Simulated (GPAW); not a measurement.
The system is SiC (Moissanite).

```
Si C
1.0
     3.07600    0.00000    0.00000
    -1.53800    2.66389    0.00000
     0.00000    0.00000    5.04800
Si C
2 2
Direct
  0.66667 0.33333 0.50000
  0.33333 0.66667 0.00000
  0.66667 0.33333 0.88500
  0.33333 0.66667 0.38500
```

| Item | Value |
| --- | --- |
| Program | GPAW 26.7.0 |
| Task | relaxation of cell and atoms |
| Functional | PBEsol |
| Potentials or basis | PAW data sets generated in the run's folder for this functional |
| Cutoff | 800 eV |
| Basis | pw |
| k mesh | 7 × 7 × 4 |
| Occupations | fermi-dirac, width 0.05 eV |
| Spin | no spin polarisation |

At the start: pressure 1.5 GPa; volume 10.34 Å³/atom.

Question: Where does the relaxation end?

Answer: Over 6 steps the energy falls by 9.4 meV/atom and the volume is 10.39 Å³/atom (+0.5 %); space group P6_3mc (No. 186, to 0.05 Å).

Step by step:
| step | energy change (eV) | largest force (eV/Å) | pressure (GPa) | volume (Å³) |
| --- | --- | --- | --- | --- |
| 1 | 0.0000 | 0.7587 | 1.47 | 41.36 |
| 2 | -0.0267 | 0.4134 | 1.03 | 41.41 |
| 3 | -0.0370 | 0.0455 | 0.59 | 41.47 |
| 4 | -0.0372 | 0.0019 | 0.52 | 41.48 |
| 5 | -0.0373 | 0.0141 | 0.39 | 41.51 |
| 6 | -0.0376 | 0.0172 | 0.04 | 41.57 |

Final structure:
```
CELL_PARAMETERS angstrom
3.08186 0.00000 0.00000
-1.54093 2.66897 0.00000
0.00000 0.00000 5.05441
ATOMIC_POSITIONS crystal
Si 0.66667 0.33333 0.50446
Si 0.33333 0.66667 0.00446
C 0.66667 0.33333 0.88054
C 0.33333 0.66667 0.38054
```

Caveat: the real-space grid changes only in steps as the cell moves.

The PBEsol cell relaxation behind this (4 atoms in its input) took 1.9 min of wall time on one thread of Arm Neoverse V1. The host was shared with other jobs.
